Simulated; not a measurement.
# CrSiTe3 (R-3): magnetic orders compared

Aim: at the geometry relaxed with parallel moments, start CrSiTe3 (R-3) in several magnetic orders and compare their energies.

Method: DFT PBE, scalar-relativistic, plane waves, PAW.

The runs add the D3(BJ) dispersion term to the functional named.

### Step 1. The structure to begin with

It takes space group R-3 (No. 148, trigonal). The conventional cell has a = 6.750 Å, b = 6.750 Å, c = 19.924 Å, α = 90.00°, β = 90.00°, γ = 120.00°. Around Cr (site symmetry 3) lie 6 Te at 2.75 Å. Si (site symmetry 3) has 1 Si at 2.27 Å and 3 Te at 2.53 Å as nearest neighbours. Te (site symmetry 1) is surrounded by 1 Si at 2.53 Å and 2 Cr at 2.75 Å.

Structure file:

```
CELL_PARAMETERS angstrom
3.37501 1.94857 6.64124
-3.37501 1.94857 6.64124
0.00000 -3.89713 6.64124
ATOMIC_POSITIONS crystal
Cr 0.66534 0.66534 0.66534
Cr 0.33466 0.33466 0.33466
Si 0.05707 0.05707 0.05707
Si 0.94293 0.94293 0.94293
Te 0.72298 0.08188 0.45217
Te 0.45217 0.72298 0.08188
Te 0.08188 0.45217 0.72298
Te 0.91812 0.54783 0.27702
Te 0.54783 0.27702 0.91812
Te 0.27702 0.91812 0.54783
```

An earlier run at PBE left this cell at 26.205 Å³/atom and -0.01 GPa (6×6×6 mesh).

### Step 2. Antiferromagnetic, in the cell as typed

Input file input.yaml:

```yaml
crystal:
  lattice:
    - [3.375013943, 1.9485652085, 6.6412437143]
    - [-3.375013943, 1.9485652085, 6.6412437143]
    - [0.0, -3.897130417, 6.6412437143]
  atoms:
    - { symbol: Cr, position: [0.6653399307, 0.6653399307, 0.6653399307], spin: 4.0 }
    - { symbol: Cr, position: [0.3346600693, 0.3346600693, 0.3346600693], spin: -4.0 }
    - { symbol: Si, position: [0.0570707777, 0.0570707777, 0.0570707777] }
    - { symbol: Si, position: [0.9429292223, 0.9429292223, 0.9429292223] }
    - { symbol: Te, position: [0.7229792331, 0.0818810901, 0.4521680369] }
    - { symbol: Te, position: [0.4521680369, 0.7229792331, 0.0818810901] }
    - { symbol: Te, position: [0.0818810901, 0.4521680369, 0.7229792331] }
    - { symbol: Te, position: [0.9181189099, 0.5478319631, 0.2770207669] }
    - { symbol: Te, position: [0.5478319631, 0.2770207669, 0.9181189099] }
    - { symbol: Te, position: [0.2770207669, 0.9181189099, 0.5478319631] }
basis:
  ecutwfc: 420
  ecutrho_ratio: 4
kpoints:
  mp_grid: { grid: [6, 6, 6] }
hamiltonian:
  xc: pbe
  dispersion: d3bj
scf:
  occupations: { method: gaussian, width: 0.05 }
  lower_state_search: "off"
output:
  forces: true
  stress: true
  eigenvalues: true
  populations: true
magnetization:
  spin_polarized: true
```

Started as:

```sh
$ dft run input.yaml --threads 4 --pin off --max-ram 10240MiB --backend cpu --events-out ev --progress --plain --runs-dir out
```

### Step 3. No spin polarisation

input.yaml: that of step 2 with these lines changed.

```diff
@@ -6,4 +6,4 @@
   atoms:
-    - { symbol: Cr, position: [0.6653399307, 0.6653399307, 0.6653399307], spin: 4.0 }
-    - { symbol: Cr, position: [0.3346600693, 0.3346600693, 0.3346600693], spin: -4.0 }
+    - { symbol: Cr, position: [0.6653399307, 0.6653399307, 0.6653399307] }
+    - { symbol: Cr, position: [0.3346600693, 0.3346600693, 0.3346600693] }
     - { symbol: Si, position: [0.0570707777, 0.0570707777, 0.0570707777] }
@@ -26,3 +26,2 @@
   occupations: { method: gaussian, width: 0.05 }
-  lower_state_search: "off"
 output:
@@ -31,4 +30 @@
   eigenvalues: true
-  populations: true
-magnetization:
-  spin_polarized: true
```

(Steps that only read results are left out.)

What does the calculation give? Wanted: orders tried; lowest; next above it.

As calculated:

| quantity | value |
| --- | --- |
| orders tried | 3 |
| lowest | ferromagnetic |
| largest moment there | 2.97 μB |
| next above it | antiferromagnetic, in the cell as typed, 5.6 meV/atom |

Of the orders that kept their pattern, the lowest is: ferromagnetic. The next lies 5.6 meV/atom higher. Under stress at this geometry, and so lower once relaxed: no spin polarisation (-3.2 GPa). Only these orders were tried, at zero temperature; the one found in experiment may not be among them.

Wall time of the runs with 10 atoms in the input, where recorded: PBE+D3(BJ) single point (2 runs), 16 to 87 s each; PBE+D3(BJ) cell relaxation, 1.8 min. They ran on 4 threads of Arm Neoverse V1. This isn't a like-for-like benchmark. The hosts were shared, and the program was a development build.
